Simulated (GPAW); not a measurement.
Write an ASE script for GPAW 26.7.0 that does the following.

```yaml
Task: phonons
Functional: mBEEF
Potentials_or_basis: GPAW PAW data sets (gpaw-data 1.2.1)
Cutoff: 680 eV
Basis: pw
k_mesh: 7 × 7 × 7
Occupations: fermi-dirac, width 0.05 eV
Spin: collinear spin, ferromagnetic start
Starting_moments: "[3.0, 0.0, 0.0] μB"
random_start_of_the_orbitals: yes
Maxiter: 80
Convergence: density=1e-06 eigenstates=1e-09
Supercell: 1 × 1 × 1
Supercell_k_mesh: 7 × 7 × 7
Displacement: 0.02
Relaxed_first: cell
Mixer: pulay beta=0.25 nmaxold=5 weight=1.0
```

The structure of NdH2 lies in POSCAR:

```
NdH2
1.0
    0.0000000000      2.7350000000      2.7350000000
    2.7350000000      0.0000000000      2.7350000000
    2.7350000000      2.7350000000      0.0000000000
Nd H
1 2
Direct
    0.0000000000      0.0000000000      0.0000000000
    0.7500000000      0.7500000000      0.7500000000
    0.2500000000      0.2500000000      0.2500000000
```

These files were run (other wordings do the same):

run.py

```python
import json
import numpy as np
from ase import Atoms
from ase.constraints import FixSymmetry
from ase.filters import FrechetCellFilter
from ase.io import read, write
from ase.optimize import BFGS
from phonopy import Phonopy
from phonopy.structure.atoms import PhonopyAtoms
from gpaw import GPAW, PW

atoms = read('POSCAR')
atoms.set_initial_magnetic_moments([3.0, 0.0, 0.0])

calc = GPAW(mode=PW(680),
            xc='mBEEF',
            kpts={'size': (7, 7, 7), 'gamma': True},
            occupations={'name': 'fermi-dirac', 'width': 0.05},
            nbands=21,
            convergence={'density': 1e-06, 'eigenstates': 1e-09},
            mixer={'backend': 'pulay', 'beta': 0.25, 'nmaxold': 5, 'weight': 1.0},
            random=True,
            maxiter=80,
            txt='gpaw.txt')
atoms.calc = calc
atoms.set_constraint(FixSymmetry(atoms))
BFGS(FrechetCellFilter(atoms), trajectory='relax.traj', logfile='-').run(fmax=0.005, steps=40)
atoms.set_constraint()
energy = atoms.get_potential_energy()
forces = atoms.get_forces()
stress = atoms.get_stress()
calc.write('gs.gpw')
write('result.traj', atoms)
print('Cell:', atoms.cell.cellpar().round(4))
print(atoms.get_scaled_positions().round(5))

def force_constants(scale):
    unit = PhonopyAtoms(symbols=atoms.get_chemical_symbols(), cell=atoms.cell[:] * scale**(1 / 3),
                        scaled_positions=atoms.get_scaled_positions(),
                        magnetic_moments=atoms.get_initial_magnetic_moments())
    ph = Phonopy(unit, supercell_matrix=np.diag([1, 1, 1]), primitive_matrix=np.eye(3), symprec=1e-4)
    ph.generate_displacements(distance=0.02)
    forces = []
    for i, sc in enumerate(ph.supercells_with_displacements):
        a = Atoms(sc.symbols, cell=sc.cell, scaled_positions=sc.scaled_positions, pbc=True,
                  magmoms=sc.magnetic_moments)
        c = GPAW(mode=PW(680),
                 xc='mBEEF',
                 kpts={'size': (7, 7, 7), 'gamma': True},
                 occupations={'name': 'fermi-dirac', 'width': 0.05},
                 nbands=21,
                 convergence={'density': 1e-06, 'eigenstates': 1e-09},
                 mixer={'backend': 'pulay', 'beta': 0.25, 'nmaxold': 5, 'weight': 1.0},
                 random=True,
                 maxiter=80,
                 txt=f'disp-{scale:.3f}-{i:02d}.txt')
        a.calc = c
        f = a.get_forces()
        forces.append(f - f.mean(axis=0))
        print(f'displacement {i}: drift', f.mean(axis=0).round(5), flush=True)
    ph.forces = forces
    ph.produce_force_constants()
    ph.symmetrize_force_constants()
    return ph

qpoints = [[0.0, 0.0, 0.0]]
results = {}
for scale in [1.0]:
    ph = force_constants(scale)
    ph.run_qpoints(qpoints)
    nu = ph.qpoints.frequencies * 33.35641  # THz to cm^-1
    results[f'{scale:.3f}'] = nu.tolist()
    for qp, f in zip(qpoints, nu):
        print(scale, np.round(qp, 4), f.round(2))
json.dump(results, open('phonons.json', 'w'))
```

Potentials or basis: GPAW PAW data sets (gpaw-data 1.2.1), pw.

Command:

```console
$ OMP_NUM_THREADS=1 python run.py
```

Results of the run:

The relaxed volume is 14.48 Å³/atom and the relaxed cell is a = 3.946 Å, b = 3.946 Å, c = 3.946 Å, α = 60.00°, β = 60.00°, γ = 60.00°. The space group after relaxing (to 0.05 Å) is Fm-3m (No. 225), the pressure after relaxing is 0.0 GPa and the band gap on the k mesh is none (metal or under the smearing width). The net moment is 4.00 μB per cell, the site moments are Nd +3.37; H -0.02 μB and the highest phonon frequency at Γ is 936 cm⁻¹.

Caveat: the cutoff is short for stress and forces, so pressures can be off by a GPa or more; one-centre terms of the f shell are cut off; the magnetic or orbital state may not be the lowest; the PAW data sets were made with another functional, which shifts forces and pressure a little; spin-orbit coupling is left out, which moves the levels of the heavy elements; without U or exact exchange the f levels are misplaced, which can close gaps and shift moments and volumes.

Wall time 28 min on 1 thread of Intel(R) Xeon(R) 6975P-C (Granite Rapids), on a shared host, peak memory 4.3 GiB.
